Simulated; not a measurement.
**KBH$_{4}$: input, output and frames of a trajectory**

All numbers below come from DFT PBE+D3(BJ), scalar-relativistic, plane waves, PAW. Settings: plane waves to 420 eV, k-mesh 2×2×2 (shifted by 0.5, 0.5, 0.5 steps), Fermi–Dirac smearing 0.069 eV. The mesh is coarse. No spin polarisation.

18 atoms, starting at 1.02 times the perfect crystal's volume (space group F-43m, the cell as given, not relaxed at this level); Nosé–Hoover thermostat at 800 K, fixed cell; 150 steps of 0.5 fs. The run is short and not equilibrated.

Self-consistency was reached.

Command:
```bash
dft run input.yaml --threads 4 --pin off --max-ram 5120MiB --backend cpu --events-out ev --progress --plain --runs-dir out
```

Input:
```yaml
crystal:
  lattice:
    - [0.0, 3.327620051, -3.327620051]
    - [6.655240102, 0.0, 0.0]
    - [-3.327620051, -6.655240102, -3.327620051]
  atoms:
    - { symbol: K, position: [0.3333333333, 0.3333333333, 0.6666666667] }
    - { symbol: K, position: [0.6666666667, 0.6666666667, 0.3333333333] }
    - { symbol: K, position: [0.0, 0.0, 0.0] }
    - { symbol: B, position: [0.0, 0.5, 0.0] }
    - { symbol: B, position: [0.3333333333, 0.8333333333, 0.6666666667] }
    - { symbol: B, position: [0.6666666667, 0.1666666667, 0.3333333333] }
    - { symbol: H, position: [0.928760505, 0.5356197475, 0.85752101] }
    - { symbol: H, position: [0.2620938383, 0.8689530808, 0.5241876767] }
    - { symbol: H, position: [0.5954271717, 0.2022864142, 0.1908543433] }
    - { symbol: H, position: [0.071239495, 0.6780987375, 0.14247899] }
    - { symbol: H, position: [0.4045728283, 0.0114320708, 0.8091456567] }
    - { symbol: H, position: [0.7379061617, 0.3447654042, 0.4758123233] }
    - { symbol: H, position: [0.786281515, 0.3931407575, 0.0] }
    - { symbol: H, position: [0.1196148483, 0.7264740908, 0.6666666667] }
    - { symbol: H, position: [0.4529481817, 0.0598074242, 0.3333333333] }
    - { symbol: H, position: [0.213718485, 0.3931407575, 0.0] }
    - { symbol: H, position: [0.5470518183, 0.7264740908, 0.6666666667] }
    - { symbol: H, position: [0.8803851517, 0.0598074242, 0.3333333333] }
basis:
  ecutwfc: 420
kpoints:
  mp_grid: { grid: [2, 2, 2], shift: [0.5, 0.5, 0.5] }
hamiltonian:
  xc: pbe
  dispersion: d3bj
scf:
  occupations: { method: fermi_dirac, width: 0.0689 }
  lower_state_search: "off"
  convergence: { dr2_threshold: 1.0e-07 }
output:
  forces: true
  stress: true
md:
  timestep: 0.5
  n_steps: 150
  ensemble: nvt_nose_hoover
  temperature: 800.0
  initial_velocities: maxwell_boltzmann
  seed: 87514
```

Output (its end):
```
...
SCF converged after 5 iterations
Free energy (F): -5279.144073 eV
Harris-Foulkes:  -5279.144073 eV  (|F-HF|=4.28e-8)
Internal energy: -5279.144073 eV  (E = F + TS)
E sigma→0 (E₀):  -5279.144073 eV
Fermi energy:    2.419634 eV
--- Per-component energies (eV) ---
  E_band       = -450.545288
  E_kinetic    = 1083.394245
  E_local      = -2327.386095  (includes V_loc(G=0)·N_el)
  E_nonlocal   = 92.077093
  E_hartree    = 779.057139
  E_xc         = -614.104631
  E_vxc        = -753.415926  (∫ρ·V_xc dr)
  E_paw        = -2588.426471  (= ΣΔE_a)
  E_vpaw       = -103.313045  (= ΣTr[D̂ρ^β])
  E_aug_tail   = -0.016001  (compensation charges beyond the density's cutoff)
  E_ewald      = -1702.249917
  E_disp       = -1.489436  (pairwise vdW)
  E_smearing   = -0.000000  (= −TS)
  E_closure    = 0.000000  (closes the sum)
  Σ components = -5279.144073   (vs F -5279.144073, Δ=0.00e0)
--- Forces (eV/Å), atoms counted from 1 ---
  atom   1  K      0.14802966    -0.03496572    -0.12479426
  atom   2  K     -0.21057838     0.63836914     0.06681553
  atom   3  K      0.12862241     0.31375415     0.23687635
  atom   4  B      0.77360441    -0.97306268     0.42473666
  atom   5  B      0.75342175     1.84753740     0.22162553
  atom   6  B      1.79062428     2.44816442    -1.60315207
  atom   7  H     -0.05561289    -0.14228650     0.32101660
  atom   8  H     -0.54507467    -0.83890747    -0.34911025
  atom   9  H     -0.53572113    -0.59627441    -0.21624560
  atom  10  H     -0.32075833    -0.19369981    -1.34542046
  atom  11  H      0.80549313    -0.69444304    -0.86455272
  atom  12  H     -0.67571928     0.23912775     0.39256737
  atom  13  H      0.10057474     0.65583530     0.40886051
  atom  14  H     -0.82942673    -0.25676893     0.81095173
  atom  15  H     -1.12928003    -1.77379423     1.44635944
  atom  16  H     -0.74893950     0.29641383     0.12479465
  atom  17  H     -0.04870618    -0.34060434     0.02330594
  atom  18  H      0.59953353    -0.59430695     0.02538920
  max |Σ_I F_I| component: 8.79e-5 eV/Å
--- Stress (GPa, compression-positive) ---
       -0.005107       0.071748      -1.139881
        0.071748       1.834730      -0.393112
       -1.139879      -0.393111       1.811934
  P = ⅓ Tr σ = 1.2139 GPa (12.139 kbar)
--- MD trajectory: 150 steps, t = 0.0 → 75.0 fs ---
  final state: T = 418.4 K   F+E_penalty+E_count = -5279.14407322 eV   E_kin = 0.919483 eV
  conserved energy: peak-to-peak 6.088e-3 eV (3.382e-4 eV/atom) over 75.0 fs
```

Frames along the run (Å, eV/Å; dE is the potential energy from the first frame):

```xyz
18
Lattice="0.000 3.328 -3.328 6.655 0.000 0.000 -3.328 -6.655 -3.328" Properties=species:S:1:pos:R:3:forces:R:3 pbc="T T T" time_fs=0.00 dE_eV=0.0000 T_K=800
K     0.000   -3.328   -3.328    0.002    0.000    0.000
K     3.328    0.000   -3.328    0.002    0.000    0.000
K     0.000    0.000    0.000    0.002    0.000    0.000
B     3.328    0.000    0.000    0.030    0.000    0.000
B     3.328   -3.328   -3.328    0.030    0.000    0.000
B     0.000    0.000   -3.328    0.030    0.000    0.000
H     0.711   -2.616   -5.944   -0.038   -0.038   -0.038
H     4.039   -2.616   -2.616   -0.038   -0.038   -0.038
H     0.711    0.711   -2.616   -0.038   -0.038   -0.038
H     4.039   -0.711   -0.711   -0.038    0.038    0.038
H    -2.616   -4.039   -4.039   -0.038    0.038    0.038
H     0.711   -0.711   -4.039   -0.038    0.038    0.038
H     2.616    2.616   -2.616    0.022    0.027   -0.027
H     2.616   -4.039   -2.616    0.022    0.027   -0.027
H    -0.711   -0.711   -2.616    0.022    0.027   -0.027
H     2.616    0.711   -0.711    0.022   -0.027    0.027
H     2.616   -2.616   -4.039    0.022   -0.027    0.027
H    -0.711    0.711   -4.039    0.022   -0.027    0.027
18
Lattice="0.000 3.328 -3.328 6.655 0.000 0.000 -3.328 -6.655 -3.328" Properties=species:S:1:pos:R:3:forces:R:3 pbc="T T T" time_fs=7.00 dE_eV=0.6172 T_K=521
K     0.011   -3.278   -3.350   -0.141   -0.118    0.150
K     3.350   -0.037   -3.335   -0.038    0.076    0.027
K     0.031   -0.014   -0.024   -0.083    0.100    0.090
B     3.274    0.023    0.103    0.279   -1.043   -0.296
B     3.229   -3.327   -3.289    0.725    0.450   -0.093
B    -0.049   -0.045   -3.305    0.397    1.531   -0.104
H     0.687   -2.796   -5.709   -0.330    0.684   -0.463
H     4.015   -2.693   -2.553   -0.491    0.091   -0.009
H     0.672    0.827   -2.773    0.013   -0.540    0.364
H     4.041   -0.510   -0.724   -0.116   -0.219    0.310
H    -2.596   -3.822   -4.087   -0.656   -0.431    0.253
H     0.702   -0.642   -4.061   -0.077   -0.745    0.381
H     2.648    2.481   -2.583    0.084    0.109   -0.332
H     2.505   -4.054   -2.596    0.384   -0.191   -0.301
H    -0.792   -0.578   -2.443    0.433   -0.012   -0.862
H     2.486    0.611   -0.646    0.217    0.553    0.580
H     2.504   -2.567   -3.937    0.149    0.033    0.097
H    -0.576    0.731   -4.117   -0.749   -0.327    0.207
18
Lattice="0.000 3.328 -3.328 6.655 0.000 0.000 -3.328 -6.655 -3.328" Properties=species:S:1:pos:R:3:forces:R:3 pbc="T T T" time_fs=13.50 dE_eV=0.3054 T_K=664
K     0.020   -3.234   -3.370   -0.280   -0.300    0.358
K     3.370   -0.071   -3.342   -0.103    0.056    0.098
K     0.059   -0.026   -0.046   -0.214    0.054    0.094
B     3.233    0.012    0.191    0.490   -0.008   -0.938
B     3.158   -3.306   -3.258    0.215   -0.762   -0.219
B    -0.071   -0.031   -3.302    0.073    0.019   -0.438
H     0.570   -2.703   -5.636   -0.129    0.111   -0.275
H     3.855   -2.714   -2.468    0.270    0.234    0.239
H     0.663    0.773   -2.775    0.266    0.115    0.425
H     4.037   -0.440   -0.664   -0.244    0.164    0.222
H    -2.728   -3.832   -4.110   -0.426    0.076    0.439
H     0.649   -0.822   -3.938   -0.325    0.144    0.268
H     2.690    2.369   -2.652   -0.275   -0.012    0.279
H     2.480   -4.170   -2.631    0.346    0.402   -0.414
H    -0.823   -0.560   -2.466    0.269   -0.036   -0.340
H     2.415    0.737   -0.416    0.383   -0.137    0.294
H     2.440   -2.501   -3.817   -0.132    0.014   -0.140
H    -0.713    0.632   -4.119   -0.185   -0.136    0.048
18
Lattice="0.000 3.328 -3.328 6.655 0.000 0.000 -3.328 -6.655 -3.328" Properties=species:S:1:pos:R:3:forces:R:3 pbc="T T T" time_fs=20.50 dE_eV=0.9007 T_K=397
K     0.026   -3.190   -3.387   -0.437   -0.615    0.495
K     3.390   -0.107   -3.348   -0.239    0.006    0.222
K     0.086   -0.038   -0.068   -0.275    0.005    0.092
B     3.203   -0.006    0.259    0.008    0.640    0.075
B     3.090   -3.289   -3.224    0.203    0.200    0.120
B    -0.084   -0.004   -3.316   -0.552   -0.642    0.965
H     0.426   -2.545   -5.629    0.450   -0.704    0.236
H     3.752   -2.681   -2.347    0.054   -0.391   -0.606
H     0.701    0.711   -2.650   -0.495   -0.023   -0.522
H     4.003   -0.337   -0.592    0.045    0.025   -0.357
H    -2.936   -3.877   -4.087    0.593    0.372   -0.158
H     0.504   -0.970   -3.736    0.469    0.472   -0.698
H     2.649    2.302   -2.624    0.106    0.559    0.253
H     2.505   -4.241   -2.750   -0.506    0.126    0.498
H    -0.837   -0.615   -2.526    0.135    0.311    0.233
H     2.419    0.868   -0.095   -0.380   -0.415   -0.726
H     2.343   -2.453   -3.732    0.086   -0.276   -0.044
H    -0.912    0.478   -4.097    0.735    0.349   -0.079
18
Lattice="0.000 3.328 -3.328 6.655 0.000 0.000 -3.328 -6.655 -3.328" Properties=species:S:1:pos:R:3:forces:R:3 pbc="T T T" time_fs=27.50 dE_eV=0.7436 T_K=473
K     0.027   -3.152   -3.398   -0.647   -0.673    0.731
K     3.408   -0.143   -3.352   -0.277    0.096    0.193
K     0.111   -0.050   -0.090   -0.449    0.014    0.133
B     3.177    0.006    0.321    0.095    0.905   -0.746
B     3.026   -3.275   -3.191    0.090   -1.219   -0.686
B    -0.112   -0.002   -3.307   -0.784   -1.477    0.956
H     0.469   -2.642   -5.544    0.344   -0.083   -0.165
H     3.740   -2.743   -2.377    0.243    0.192    0.141
H     0.612    0.707   -2.667    0.260    0.584    0.013
H     3.961   -0.244   -0.630   -0.491   -0.209    0.378
H    -2.915   -3.788   -4.112   -0.293    0.337    0.547
H     0.528   -0.912   -3.796    0.259    0.373   -0.293
H     2.616    2.392   -2.467    0.142   -0.194   -0.066
H     2.360   -4.227   -2.688    0.389    0.561   -0.076
H    -0.864   -0.608   -2.439    0.473    0.441   -0.622
H     2.309    0.824   -0.056    0.361   -0.291   -0.178
H     2.255   -2.480   -3.690    0.218    0.152   -0.084
H    -0.856    0.481   -4.126    0.066    0.491   -0.175
18
Lattice="0.000 3.328 -3.328 6.655 0.000 0.000 -3.328 -6.655 -3.328" Properties=species:S:1:pos:R:3:forces:R:3 pbc="T T T" time_fs=34.00 dE_eV=1.0408 T_K=345
K     0.021   -3.125   -3.401   -0.672   -0.461    0.741
K     3.422   -0.175   -3.353   -0.268    0.203    0.174
K     0.129   -0.061   -0.108   -0.548    0.070    0.180
B     3.158    0.050    0.361    0.280   -0.839    0.310
B     2.972   -3.294   -3.179    0.926    1.616    0.442
B    -0.152   -0.036   -3.278    1.776    2.157   -1.504
H     0.645   -2.789   -5.528   -0.184    0.535   -0.507
H     3.799   -2.744   -2.376   -0.680   -0.054   -0.301
H     0.572    0.860   -2.715   -0.326   -0.721   -0.141
H     3.793   -0.261   -0.612    0.345   -0.656   -0.391
H    -2.915   -3.617   -4.028    0.221   -0.888   -0.660
H     0.640   -0.712   -3.960   -0.372   -0.114    0.555
H     2.633    2.414   -2.342    0.235    0.193   -0.506
H     2.296   -4.080   -2.598   -0.098   -0.789    0.155
H    -0.819   -0.520   -2.450   -0.712   -0.811    0.441
H     2.282    0.710   -0.115   -0.044    0.915    0.228
H     2.244   -2.444   -3.690    0.335    0.044    0.140
H    -0.742    0.641   -4.171   -0.215   -0.400    0.645
18
Lattice="0.000 3.328 -3.328 6.655 0.000 0.000 -3.328 -6.655 -3.328" Properties=species:S:1:pos:R:3:forces:R:3 pbc="T T T" time_fs=41.00 dE_eV=0.9836 T_K=378
K     0.007   -3.100   -3.395   -0.469   -0.310    0.470
K     3.434   -0.208   -3.352   -0.242    0.354    0.127
K     0.142   -0.072   -0.126   -0.449    0.128    0.151
B     3.150    0.074    0.394    0.916   -0.379   -2.067
B     2.948   -3.275   -3.158    0.694   -0.711   -0.763
B    -0.148   -0.010   -3.285   -0.563    0.071    0.378
H     0.769   -2.736   -5.689   -0.202    0.146   -0.027
H     3.693   -2.720   -2.411    0.547    0.269    0.594
H     0.477    0.839   -2.744    0.612    0.327    1.014
H     3.690   -0.487   -0.655   -0.383    0.449    0.668
H    -2.921   -3.737   -4.085   -0.818    0.016    0.802
H     0.663   -0.579   -3.969   -0.004   -0.714    0.001
H     2.698    2.451   -2.345   -0.420   -0.070    0.395
H     2.263   -4.130   -2.517    0.474    0.486   -0.676
H    -0.913   -0.649   -2.443    0.956    0.400   -1.037
H     2.316    0.883   -0.061    0.458   -0.137    0.448
H     2.321   -2.367   -3.669   -0.329   -0.253   -0.109
H    -0.757    0.706   -4.041   -0.780   -0.073   -0.369
18
Lattice="0.000 3.328 -3.328 6.655 0.000 0.000 -3.328 -6.655 -3.328" Properties=species:S:1:pos:R:3:forces:R:3 pbc="T T T" time_fs=47.50 dE_eV=1.0102 T_K=378
K    -0.011   -3.080   -3.384   -0.326   -0.336    0.348
K     3.442   -0.235   -3.350   -0.353    0.284    0.244
K     0.150   -0.082   -0.142   -0.257    0.101    0.273
B     3.174    0.080    0.365   -0.042   -0.019    0.757
B     2.957   -3.262   -3.155    0.572    1.343    0.745
B    -0.145    0.040   -3.290    0.867    1.153   -0.492
H     0.822   -2.630   -5.872    0.206   -0.604    0.377
H     3.714   -2.651   -2.312   -0.242   -0.584   -0.794
H     0.518    0.815   -2.499   -0.568   -0.640   -0.735
H     3.486   -0.598   -0.546    0.267   -0.184   -1.327
H    -3.139   -3.913   -3.958    1.018   -0.198   -0.932
H     0.644   -0.668   -3.940   -0.176    0.654   -0.136
H     2.638    2.508   -2.238    0.255    0.876    0.019
H     2.331   -4.098   -2.607   -0.809   -0.334    0.756
H    -0.775   -0.747   -2.701   -0.721   -0.666    1.069
H     2.473    1.051    0.141   -0.634   -0.273   -0.331
H     2.287   -2.378   -3.686    0.040   -0.365   -0.024
H    -0.989    0.692   -3.982    0.901   -0.207    0.183
18
Lattice="0.000 3.328 -3.328 6.655 0.000 0.000 -3.328 -6.655 -3.328" Properties=species:S:1:pos:R:3:forces:R:3 pbc="T T T" time_fs=54.50 dE_eV=1.1820 T_K=313
K    -0.035   -3.062   -3.369   -0.161   -0.374    0.407
K     3.447   -0.262   -3.345   -0.366    0.299    0.107
K     0.155   -0.091   -0.155   -0.201    0.048    0.408
B     3.204    0.083    0.338   -0.156    0.412   -0.806
B     2.986   -3.235   -3.141   -1.062   -2.622   -0.997
B    -0.125    0.111   -3.303   -1.057   -3.071    0.702
H     0.939   -2.751   -5.936   -0.027   -0.397   -0.128
H     3.743   -2.724   -2.405    0.776    0.546    0.463
H     0.424    0.635   -2.422    0.658    1.054    0.452
H     3.307   -0.653   -0.732   -0.170    0.751    1.015
H    -3.112   -4.042   -3.995   -0.138    0.957    0.620
H     0.592   -0.561   -3.992    0.512    0.224   -0.479
H     2.639    2.837   -2.091   -0.011   -0.773   -0.148
H     2.219   -4.066   -2.513    0.703    0.756   -0.213
H    -0.771   -0.908   -2.694    0.421    1.353   -0.328
H     2.453    1.085    0.230    0.209   -0.333   -0.507
H     2.235   -2.495   -3.747    0.382    0.266   -0.060
H    -0.979    0.652   -3.903   -0.311    0.903   -0.509
18
Lattice="0.000 3.328 -3.328 6.655 0.000 0.000 -3.328 -6.655 -3.328" Properties=species:S:1:pos:R:3:forces:R:3 pbc="T T T" time_fs=61.50 dE_eV=1.0697 T_K=380
K    -0.061   -3.048   -3.348   -0.013   -0.161    0.376
K     3.448   -0.285   -3.339   -0.263    0.455    0.097
K     0.158   -0.099   -0.164   -0.006    0.107    0.437
B     3.225    0.101    0.296   -0.348    0.268    1.183
B     2.995   -3.279   -3.148    0.989    1.686    0.343
B    -0.131    0.098   -3.295    1.440    2.591   -1.257
H     1.069   -3.045   -6.036   -0.300    0.335   -0.208
H     3.928   -2.683   -2.464   -0.869   -0.192   -0.463
H     0.477    0.760   -2.382   -0.219   -0.212   -1.039
H     3.074   -0.510   -0.688    0.053   -1.104   -0.967
H    -3.042   -3.910   -3.915    0.442   -1.123   -0.710
H     0.683   -0.303   -4.173   -0.426   -0.060    0.770
H     2.665    2.906   -2.062   -0.023   -0.589   -0.630
H     2.271   -3.828   -2.401   -0.384   -0.777    0.465
H    -0.700   -0.696   -2.720   -1.143   -1.664    0.812
H     2.480    1.042    0.114    0.341    0.832    0.036
H     2.330   -2.500   -3.833    0.240    0.148    0.178
H    -0.931    0.880   -3.927    0.491   -0.540    0.576
18
Lattice="0.000 3.328 -3.328 6.655 0.000 0.000 -3.328 -6.655 -3.328" Properties=species:S:1:pos:R:3:forces:R:3 pbc="T T T" time_fs=68.00 dE_eV=1.3009 T_K=292
K    -0.087   -3.037   -3.324    0.102   -0.149    0.022
K     3.445   -0.302   -3.332   -0.171    0.685    0.111
K     0.161   -0.106   -0.167    0.161    0.354    0.216
B     3.226    0.120    0.271   -0.915   -0.826   -1.708
B     3.032   -3.289   -3.151    0.316   -0.986   -0.673
B    -0.112    0.135   -3.309   -0.820   -0.236    0.877
H     1.101   -3.201   -6.199   -0.200    0.232   -0.011
H     3.881   -2.664   -2.625    0.861    0.464    0.864
H     0.515    0.867   -2.607    0.450   -0.037    1.063
H     2.907   -0.614   -0.778    0.577    0.631    0.647
H    -2.929   -4.053   -3.952   -0.965    0.297    0.830
H     0.685   -0.118   -4.148    0.311   -1.086   -0.459
H     2.669    2.733   -2.235   -0.142    0.330    0.325
H     2.288   -3.803   -2.249    0.519    0.131   -1.141
H    -0.830   -0.778   -2.647    1.181    1.168   -0.926
H     2.660    1.221    0.012    0.378   -0.701    0.545
H     2.506   -2.452   -3.864   -0.569   -0.297   -0.120
H    -0.795    0.974   -3.810   -1.074    0.027   -0.464
18
Lattice="0.000 3.328 -3.328 6.655 0.000 0.000 -3.328 -6.655 -3.328" Properties=species:S:1:pos:R:3:forces:R:3 pbc="T T T" time_fs=75.00 dE_eV=1.0626 T_K=418
K    -0.113   -3.027   -3.297    0.148   -0.035   -0.125
K     3.441   -0.313   -3.323   -0.211    0.638    0.067
K     0.165   -0.110   -0.169    0.129    0.314    0.237
B     3.195    0.104    0.193    0.774   -0.973    0.425
B     3.101   -3.310   -3.176    0.753    1.848    0.222
B    -0.098    0.198   -3.310    1.791    2.448   -1.603
H     1.084   -3.290   -6.375   -0.056   -0.142    0.321
H     3.995   -2.585   -2.574   -0.545   -0.839   -0.349
H     0.657    0.892   -2.563   -0.536   -0.596   -0.216
H     2.921   -0.553   -0.749   -0.321   -0.194   -1.345
H    -3.087   -4.193   -3.774    0.805   -0.694   -0.865
H     0.691   -0.288   -4.177   -0.676    0.239    0.393
H     2.633    2.690   -2.313    0.101    0.656    0.409
H     2.396   -3.802   -2.382   -0.829   -0.257    0.811
H    -0.661   -0.620   -2.788   -1.129   -1.774    1.446
H     2.951    1.262    0.100   -0.749    0.296    0.125
H     2.500   -2.526   -3.922   -0.049   -0.341    0.023
H    -0.957    0.996   -3.803    0.600   -0.594    0.025
```

Wall-clock times with 18 atoms in the input: PBE+D3(BJ) single point, 0.5 s; PBE+D3(BJ) dynamics run, 36 s. They ran on 4 threads (processor not recorded). Each time covers all that its run computed. The program was a development build.
